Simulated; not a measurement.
# NiF2: relaxing cell and atoms

Aim: in NiF2, a crystal from a database, its volume scaled a little, relax cell and atoms, then read levels, charges and fields where it ends.

All numbers below are computed with an electronic-structure code (DFT, r2SCAN, with U_eff = 6.5 eV on Ni d, collinear spin, plane waves, PAW).

## 1. The cell

The structure is tetragonal, space group P4_2/mnm (No. 136). Conventional cell: a = 4.712 Å, b = 4.712 Å, c = 3.125 Å, α = 90.00°, β = 90.00°, γ = 90.00°. Around Ni (site symmetry mmm) lie 6 F at 2.02 to 2.04 Å. F (site symmetry m2m) has 3 Ni at 2.02 to 2.04 Å as nearest neighbours.

Structure file:

```xyz
6
Lattice="4.7125 0.0000 0.0000 0.0000 4.7125 0.0000 0.0000 0.0000 3.1252" Properties=species:S:1:pos:R:3 pbc="T T T"
Ni    0.0000    0.0000    0.0000
Ni    2.3562    2.3562    1.5626
F     1.4305    1.4305    0.0000
F     0.9257    3.7868    1.5626
F     3.2820    3.2820    0.0000
F     3.7868    0.9257    1.5626
```

It starts from an earlier solution of the starting cell (checkpoint.read).

## 2. Relaxing

File input.yaml:

```yaml
crystal:
  lattice:
    - [4.71247778, 0.0, 0.0]
    - [0.0, 4.71247778, 0.0]
    - [0.0, 0.0, 3.12523313]
  atoms:
    - { symbol: Ni, position: [0.0, 0.0, 0.0], spin: 2.0 }
    - { symbol: Ni, position: [0.5, 0.5, 0.5], spin: -2.0 }
    - { symbol: F, position: [0.30356, 0.30356, 0.0], spin: 0.0 }
    - { symbol: F, position: [0.19644, 0.80356, 0.5], spin: 0.0 }
    - { symbol: F, position: [0.69644, 0.69644, 0.0], spin: 0.0 }
    - { symbol: F, position: [0.80356, 0.19644, 0.5], spin: 0.0 }
kpoints:
  mp_grid: { grid: [5, 5, 8], shift: [0, 0, 0] }
magnetization:
  spin_polarized: true
scf:
  occupations: { method: gaussian, width: 0.0197 }
  lower_state_search: "off"
hamiltonian:
  pseudopotentials: { kind: paw }
  xc: r2scan
  hubbard:
    projectors: all-electron-ortho-atomic
    sites: [{ species: Ni, l: d, u_eff: 6.5 }]
basis:
  ecutwfc: 500
  fft_grid_basis: typed
relax:
  max_steps: 60
  cell: { p_target: 0.0 }
  f_tol: 0.03
output:
  forces: true
  stress: true
  eigenvalues: true
  bader: true
  populations: true
  elf: true
  write_potential: true
  volumetric_format: npy
  dos:
    e_range: [-12, 8]
    de: 0.05
    projected: { site_lists: { F: [F], Ni: [Ni] } }
checkpoint:
  read: saved_state
```

Command:

```
> dft run input.yaml --threads 2 --pin off --max-ram 4096MiB --backend cpu --events-out ev --progress --plain --runs-dir out
```

The log of the run:

```text
Warning: RAYON_NUM_THREADS=2 ignored (pool sized by the plan → 2); use --threads N
Ni: projections on atomic orbitals take those of the free atom [Ne] 3s2 3p6 3d8 4s2, of charge +0.00 (hamiltonian.pseudopotentials.projection_atoms); the dataset's partial waves leave at most 1.6e-6 of an orbital's norm unspanned inside its sphere
F: projections on atomic orbitals take those of the free atom [He] 2s2 2p5, of charge +0.00 (hamiltonian.pseudopotentials.projection_atoms); the dataset's partial waves leave at most 1.6e-8 of an orbital's norm unspanned inside its sphere
Engine: dft, x86_64-unknown-linux-gnu
Pseudopotentials: kind: paw
Pseudopotential: Ni, paw, valence charge 18, recommended cutoff 500 eV (meta_gga), Ni.paw
Pseudopotential: F, paw, valence charge 7, recommended cutoff 500 eV (meta_gga), F.paw
Functional definition: r2SCAN
  parameter k0 = 0.174
  parameter k1 = 0.065
  parameter a1 = 4.9479
  exchange = r2scan_x(k0 = k0, k1 = k1, a1 = a1)
  correlation = r2scan_c
Crystal: 6 atoms, lattice volume = 69.403 Å³
Basis set: ecut = 500 eV, 1763 PW (Γ), exchange–correlation on 144×144×96 points (64 copies of the dense FFT grid, shifted against one another)
Bands: 41, of which v1, the nominal top of the filled ones, is band 32 counted from 1 (31 counted from 0)
Symmetry: 8 space group operations
Space group: Cmmm (ITA 65), of the structure as read, at distance tolerance 4.1e-5 Å
Magnetic group: BNS 136.498 (UNI 1158), of the structure as read, at distance tolerance 4.1e-5 Å
k-points: 45 of 200
Non-local potential: Ni, projectors of the file, l = 0: 3, l = 1: 2, l = 2: 3, l = 3: 1
Non-local potential: F, projectors of the file, l = 0: 2, l = 1: 2, l = 2: 1
PAW form: soft (Blöchl's): semilocal exchange-correlation on the pseudo side does not see the compensation charge
PAW frozen core: Ni, regenerated for the run's functional (the file was generated under x = pbe(κ = 0.804, μ = 0.2195149727645171), c = pbe(β = 0.06672455060314922))
PAW frozen core: F, regenerated for the run's functional (the file was generated under x = pbe(κ = 0.804, μ = 0.2195149727645171), c = pbe(β = 0.06672455060314922))
PAW one-centre angular grid: Ni, 590 points (default); XC on 160 Gauss nodes
PAW one-centre angular grid: F, 302 points (default); XC on 160 Gauss nodes
Initial density: read from a saved state, or passed on in memory by an earlier SCF of this step, an earlier step, the calling program or the single point that the run made first
Starting moments: Σ|m| = 4 μB on 2 of 6 sites; this step starts from the density that it was given
Initial wavefunctions: pseudopotential atomic-orbital guess
Functional: x = r2scan, c = r2scan; τ floored in thin density (d = 2e-4 eV/Å³)
iter 1 solved again at ethr=1.13e-4 eV; its pass at ethr=3.10e-3 eV (dr2=7.24e-2 eV) is discarded
SCF iter   1: F=-14930.237590 eV  HF=-14927.996022 eV  |F-HF|=2.24e0  |Δ(HF+E_count)|=         —  Δρ=3.06e-2 (↑3.06e-2 ↓3.06e-2)  dr2=7.27e-2  dr2_τ=2.67e-2  dr2_m=2.98e-1  M=0.000 μB ∫|m|=3.932 μB  β_m=0.30  ethr=1.13e-4  ⟨swp⟩=2.0  Hψ=19636  notcnv=0
preconditioner: auto → Resta (q_TF=auto, 2.692 Å⁻¹)  ε∞=4.0  [insulator: Δε(μ)=5.779 eV  Ē_g=17.857 eV  σ=0.020 eV  W_gap=1.00  n_scr=22 (ndim 8)  ℏωp=30.9 eV  f_vac=0.169  D(μ)=0.00/eV (n_scr^D=0)  ε∞_Penn≈4.0]
spin=Collinear: Resta preconditioning applied to the charge; magnetization (m = ρ↑ − ρ↓) channel mixes plain (no charge-response kernel on spin).
SCF iter   2: F=-14930.248921 eV  HF=-14931.440075 eV  |F-HF|=1.19e0  |Δ(HF+E_count)|=    3.44e0  Δρ=2.17e-2 (↑2.17e-2 ↓2.17e-2)  dr2=5.00e-2  dr2_τ=5.22e1  dr2_m=1.45e-1  M=0.000 μB ∫|m|=3.926 μB  β_m=0.30  ethr=1.13e-4  ⟨swp⟩=3.3  Hψ=8576  notcnv=0  κ⁻¹=1.0e0(r=1)
SCF iter   3: F=-14930.301859 eV  HF=-14929.536441 eV  |F-HF|=7.65e-1  |Δ(HF+E_count)|=    1.90e0  Δρ=1.50e-2 (↑1.50e-2 ↓1.50e-2)  dr2=2.48e-2  dr2_τ=3.87e-2  dr2_m=7.32e-2  M=0.000 μB ∫|m|=3.927 μB  β_m=1.00  ethr=7.82e-5  ⟨swp⟩=4.4  Hψ=8902  notcnv=0  defer=2  κ⁻¹=2.0e-1(r=2)
SCF iter   4: F=-14930.323099 eV  HF=-14930.325108 eV  |F-HF|=2.01e-3  |Δ(HF+E_count)|=   7.89e-1  Δρ=2.61e-3 (↑2.61e-3 ↓2.60e-3)  dr2=6.92e-3  dr2_τ=2.69e-4  dr2_m=1.83e-4  M=0.000 μB ∫|m|=3.931 μB  β_m=1.00  ethr=3.87e-5  ⟨swp⟩=3.9  Hψ=8691  notcnv=0  defer=6  κ⁻¹=5.3e-2(r=3)
SCF iter   5: F=-14930.325013 eV  HF=-14930.328249 eV  |F-HF|=3.24e-3  |Δ(HF+E_count)|=   3.14e-3  Δρ=1.71e-3 (↑1.71e-3 ↓1.70e-3)  dr2=4.54e-3  dr2_τ=4.85e-5  dr2_m=2.94e-5  M=0.000 μB ∫|m|=3.931 μB  β_m=1.00  ethr=1.08e-5  ⟨swp⟩=3.0  Hψ=7635  notcnv=0  defer=27  κ⁻¹=4.5e-4(r=4)
SCF iter   6: F=-14930.326429 eV  HF=-14930.327634 eV  |F-HF|=1.20e-3  |Δ(HF+E_count)|=   6.15e-4  Δρ=1.12e-3 (↑1.12e-3 ↓1.12e-3)  dr2=2.22e-3  dr2_τ=2.82e-5  dr2_m=7.59e-6  M=0.000 μB ∫|m|=3.932 μB  β_m=0.30  ethr=7.10e-6  ⟨swp⟩=2.7  Hψ=5898  notcnv=0  defer=31
Mixer restart at iter 6: flushing history
spin-set hold released at iteration 6 (site moments contracting): the magnetisation degrees of freedom join the quasi-Newton model from the next iteration; the mixer history was flushed
SCF iter   7: F=-14930.327143 eV  HF=-14930.327327 eV  |F-HF|=1.84e-4  |Δ(HF+E_count)|=   3.07e-4  Δρ=6.15e-4 (↑6.14e-4 ↓6.15e-4)  dr2=7.14e-4  dr2_τ=1.36e-5  dr2_m=2.33e-6  M=0.000 μB ∫|m|=3.932 μB  β_m=0.30  ethr=3.46e-6  ⟨swp⟩=3.0  Hψ=6344  notcnv=0  defer=34  κ⁻¹=1.0e0(r=1)
SCF iter   8: F=-14930.327333 eV  HF=-14930.327319 eV  |F-HF|=1.34e-5  |Δ(HF+E_count)|=   7.81e-6  Δρ=2.69e-4 (↑2.69e-4 ↓2.67e-4)  dr2=8.10e-5  dr2_τ=3.53e-6  dr2_m=3.38e-7  M=0.000 μB ∫|m|=3.932 μB  β_m=0.30  ethr=1.12e-6  ⟨swp⟩=2.0  Hψ=6292  notcnv=0  defer=34  κ⁻¹=7.9e-3(r=2)
SCF iter   9: F=-14930.327337 eV  HF=-14930.327335 eV  |F-HF|=2.16e-6  |Δ(HF+E_count)|=   1.55e-5  Δρ=8.40e-5 (↑8.40e-5 ↓8.29e-5)  dr2=8.77e-6  dr2_τ=4.15e-7  dr2_m=1.06e-7  M=0.000 μB ∫|m|=3.932 μB  β_m=0.30  ethr=1.27e-7  ⟨swp⟩=2.0  Hψ=5366  notcnv=0  defer=34  κ⁻¹=2.8e-3(r=3)
SCF iter  10: F=-14930.327339 eV  HF=-14930.327337 eV  |F-HF|=1.22e-6  |Δ(HF+E_count)|=   2.73e-6  Δρ=3.13e-5 (↑3.04e-5 ↓3.13e-5)  dr2=7.81e-7  dr2_τ=4.12e-8  dr2_m=5.61e-8  M=0.000 μB ∫|m|=3.932 μB  β_m=0.30  ethr=1.37e-8  ⟨swp⟩=2.5  Hψ=5995  notcnv=0  defer=34  κ⁻¹=7.9e-4(r=4)
SCF iter  11: F=-14930.327339 eV  HF=-14930.327338 eV  |F-HF|=7.68e-7  |Δ(HF+E_count)|=   6.30e-7  Δρ=2.55e-5 (↑2.48e-5 ↓2.55e-5)  dr2=5.89e-7  dr2_τ=2.12e-8  dr2_m=3.42e-8  M=0.000 μB ∫|m|=3.932 μB  β_m=0.30  ethr=1.22e-9  ⟨swp⟩=2.3  Hψ=5846  notcnv=0  defer=34  κ⁻¹=3.1e-5(r=5)
SCF iter  12: F=-14930.327339 eV  HF=-14930.327339 eV  |F-HF|=3.73e-8  |Δ(HF+E_count)|=   8.31e-7  Δρ=5.00e-6 (↑4.31e-6 ↓5.00e-6)  dr2=1.44e-8  dr2_τ=5.17e-10  dr2_m=3.25e-9  M=0.000 μB ∫|m|=3.932 μB  ethr=1.56e-10  ⟨swp⟩=7.5  Hψ=23927  notcnv=0
SCF 1 converged in 12 iterations: F = -14930.327339 eV  dr2 = 1.44e-8
relax step   1: F+E_penalty+E_count = -14930.32733884 eV  Δ(F+E_penalty+E_count) = +0.000e0 eV  max|allowed force component| = 1.290e-2 eV/Å  Δτ_max = 0.0000 Å  P = -2.741 GPa  Ω = 69.403 Å³  (12 SCF iters, dr2 threshold 1.00e-7 eV, accepted)
Crystal: 6 atoms, lattice volume = 68.646 Å³
Basis set: ecut = 500 eV, 1731 PW (Γ), exchange–correlation on 144×144×96 points (64 copies of the dense FFT grid, shifted against one another)
Initial density: handed on by an earlier stage of this run
Initial wavefunctions: those handed on with the density
iter 1 solved again at ethr=6.17e-6 eV; its pass at ethr=3.10e-3 eV (dr2=3.95e-3 eV) is discarded
SCF iter   1: F=-14930.336376 eV  HF=-14930.334971 eV  |F-HF|=1.40e-3  |Δ(HF+E_count)|=         —  Δρ=1.24e-3 (↑1.24e-3 ↓1.24e-3)  dr2=4.00e-3  dr2_τ=1.52e-3  dr2_m=8.02e-5  M=0.000 μB ∫|m|=3.926 μB  β_m=0.30  ethr=6.17e-6  ⟨swp⟩=2.0  Hψ=18862  notcnv=0
preconditioner: auto → Resta (q_TF=auto, 2.697 Å⁻¹)  ε∞=4.0  [insulator: Δε(μ)=6.057 eV  Ē_g=18.058 eV  σ=0.020 eV  W_gap=1.00  n_scr=22 (ndim 8)  ℏωp=31.1 eV  f_vac=0.166  D(μ)=0.00/eV (n_scr^D=0)  ε∞_Penn≈4.0]
spin=Collinear: Resta preconditioning applied to the charge; magnetization (m = ρ↑ − ρ↓) channel mixes plain (no charge-response kernel on spin).
SCF iter   2: F=-14930.338593 eV  HF=-14930.339114 eV  |F-HF|=5.21e-4  |Δ(HF+E_count)|=   4.14e-3  Δρ=6.39e-4 (↑6.39e-4 ↓6.39e-4)  dr2=1.05e-3  dr2_τ=1.72e-5  dr2_m=4.44e-5  M=0.000 μB ∫|m|=3.928 μB  β_m=0.30  ethr=6.17e-6  ⟨swp⟩=2.6  Hψ=6432  notcnv=0  κ⁻¹=1.0e0(r=1)
SCF iter   3: F=-14930.338894 eV  HF=-14930.339001 eV  |F-HF|=1.08e-4  |Δ(HF+E_count)|=   1.13e-4  Δρ=4.04e-4 (↑4.04e-4 ↓4.04e-4)  dr2=3.57e-4  dr2_τ=4.67e-6  dr2_m=1.81e-5  M=0.000 μB ∫|m|=3.928 μB  β_m=0.30  ethr=1.64e-6  ⟨swp⟩=2.2  Hψ=5640  notcnv=0  κ⁻¹=5.5e-2(r=2)
SCF iter   4: F=-14930.338967 eV  HF=-14930.338966 eV  |F-HF|=8.85e-7  |Δ(HF+E_count)|=   3.56e-5  Δρ=2.13e-4 (↑2.13e-4 ↓2.13e-4)  dr2=7.31e-5  dr2_τ=5.53e-7  dr2_m=2.26e-6  M=0.000 μB ∫|m|=3.929 μB  β_m=0.30  ethr=5.57e-7  ⟨swp⟩=2.5  Hψ=5706  notcnv=0  κ⁻¹=5.5e-3(r=3)
SCF iter   5: F=-14930.338982 eV  HF=-14930.338977 eV  |F-HF|=5.01e-6  |Δ(HF+E_count)|=   1.18e-5  Δρ=8.39e-5 (↑8.38e-5 ↓8.39e-5)  dr2=8.86e-6  dr2_τ=2.09e-7  dr2_m=6.41e-7  M=0.000 μB ∫|m|=3.930 μB  β_m=0.30  ethr=1.14e-7  ⟨swp⟩=2.0  Hψ=6050  notcnv=0  κ⁻¹=3.7e-4(r=4)
SCF iter   6: F=-14930.338983 eV  HF=-14930.338983 eV  |F-HF|=9.73e-8  |Δ(HF+E_count)|=   5.42e-6  Δρ=3.29e-5 (↑3.28e-5 ↓3.29e-5)  dr2=1.48e-6  dr2_τ=4.02e-8  dr2_m=1.57e-7  M=0.000 μB ∫|m|=3.930 μB  β_m=0.30  ethr=1.38e-8  ⟨swp⟩=2.2  Hψ=6502  notcnv=0  κ⁻¹=1.2e-4(r=5)
SCF iter   7: F=-14930.338983 eV  HF=-14930.338983 eV  |F-HF|=3.86e-7  |Δ(HF+E_count)|=   2.26e-7  Δρ=1.35e-5 (↑1.34e-5 ↓1.35e-5)  dr2=2.25e-7  dr2_τ=3.77e-9  dr2_m=1.09e-8  M=0.000 μB ∫|m|=3.930 μB  ethr=9.37e-10  ⟨swp⟩=9.6  Hψ=24822  notcnv=0
SCF 2 converged in 7 iterations: F = -14930.338983 eV  dr2 = 2.25e-7
relax step   2: F+E_penalty+E_count = -14930.33898307 eV  Δ(F+E_penalty+E_count) = -1.164e-2 eV  max|allowed force component| = 1.020e-2 eV/Å  Δτ_max = 0.0020 Å  P = -1.457 GPa  Ω = 68.646 Å³  energy of the carried Pulay correction = +1.153e-3 eV  (7 SCF iters, dr2 threshold 6.00e-7 eV, accepted)
Crystal: 6 atoms, lattice volume = 67.810 Å³
Basis set: ecut = 500 eV, 1707 PW (Γ), exchange–correlation on 144×144×96 points (64 copies of the dense FFT grid, shifted against one another)
iter 1 solved again at ethr=7.65e-6 eV; its pass at ethr=3.10e-3 eV (dr2=4.90e-3 eV) is discarded
SCF iter   1: F=-14930.340940 eV  HF=-14930.339288 eV  |F-HF|=1.65e-3  |Δ(HF+E_count)|=         —  Δρ=1.38e-3 (↑1.38e-3 ↓1.38e-3)  dr2=4.94e-3  dr2_τ=1.72e-3  dr2_m=9.49e-5  M=0.000 μB ∫|m|=3.924 μB  β_m=0.30  ethr=7.65e-6  ⟨swp⟩=2.0  Hψ=17066  notcnv=0
preconditioner: auto → Resta (q_TF=auto, 2.702 Å⁻¹)  ε∞=4.0  [insulator: Δε(μ)=6.105 eV  Ē_g=18.166 eV  σ=0.020 eV  W_gap=1.00  n_scr=22 (ndim 8)  ℏωp=31.2 eV  f_vac=0.163  D(μ)=0.00/eV (n_scr^D=0)  ε∞_Penn≈4.0]
spin=Collinear: Resta preconditioning applied to the charge; magnetization (m = ρ↑ − ρ↓) channel mixes plain (no charge-response kernel on spin).
SCF iter   2: F=-14930.343660 eV  HF=-14930.344326 eV  |F-HF|=6.66e-4  |Δ(HF+E_count)|=   5.04e-3  Δρ=7.05e-4 (↑7.05e-4 ↓7.05e-4)  dr2=1.31e-3  dr2_τ=2.07e-5  dr2_m=5.28e-5  M=0.000 μB ∫|m|=3.925 μB  β_m=0.30  ethr=7.65e-6  ⟨swp⟩=2.9  Hψ=6532  notcnv=0  κ⁻¹=1.0e0(r=1)
SCF iter   3: F=-14930.344029 eV  HF=-14930.344171 eV  |F-HF|=1.42e-4  |Δ(HF+E_count)|=   1.55e-4  Δρ=4.44e-4 (↑4.44e-4 ↓4.44e-4)  dr2=4.43e-4  dr2_τ=5.53e-6  dr2_m=2.14e-5  M=0.000 μB ∫|m|=3.926 μB  β_m=0.30  ethr=2.05e-6  ⟨swp⟩=2.2  Hψ=5785  notcnv=0  κ⁻¹=5.6e-2(r=2)
SCF iter   4: F=-14930.344120 eV  HF=-14930.344120 eV  |F-HF|=2.02e-7  |Δ(HF+E_count)|=   5.06e-5  Δρ=2.35e-4 (↑2.35e-4 ↓2.35e-4)  dr2=9.13e-5  dr2_τ=6.29e-7  dr2_m=2.65e-6  M=0.000 μB ∫|m|=3.927 μB  β_m=0.30  ethr=6.92e-7  ⟨swp⟩=2.2  Hψ=5658  notcnv=0  κ⁻¹=5.8e-3(r=3)
SCF iter   5: F=-14930.344139 eV  HF=-14930.344133 eV  |F-HF|=6.22e-6  |Δ(HF+E_count)|=   1.25e-5  Δρ=9.34e-5 (↑9.33e-5 ↓9.34e-5)  dr2=1.12e-5  dr2_τ=2.63e-7  dr2_m=7.59e-7  M=0.000 μB ∫|m|=3.928 μB  β_m=0.30  ethr=1.43e-7  ⟨swp⟩=2.0  Hψ=6279  notcnv=0  κ⁻¹=4.2e-4(r=4)
SCF iter   6: F=-14930.344139 eV  HF=-14930.344140 eV  |F-HF|=1.87e-7  |Δ(HF+E_count)|=   6.75e-6  Δρ=3.71e-5 (↑3.70e-5 ↓3.71e-5)  dr2=1.92e-6  dr2_τ=5.20e-8  dr2_m=1.92e-7  M=0.000 μB ∫|m|=3.928 μB  β_m=0.30  ethr=1.75e-8  ⟨swp⟩=2.5  Hψ=6451  notcnv=0  κ⁻¹=1.2e-4(r=5)
SCF iter   7: F=-14930.344140 eV  HF=-14930.344139 eV  |F-HF|=4.55e-7  |Δ(HF+E_count)|=   3.50e-7  Δρ=1.47e-5 (↑1.47e-5 ↓1.47e-5)  dr2=2.90e-7  dr2_τ=4.68e-9  dr2_m=9.17e-9  M=0.000 μB ∫|m|=3.928 μB  ethr=9.37e-10  ⟨swp⟩=9.8  Hψ=25408  notcnv=0
SCF 3 converged in 7 iterations: F = -14930.344140 eV  dr2 = 2.90e-7
```

[end of part 1 of 2]

Cost: the run behind this (6 atoms in its input) needed 1.7 min of wall time on 2 threads (processor not recorded). The program was a development build.
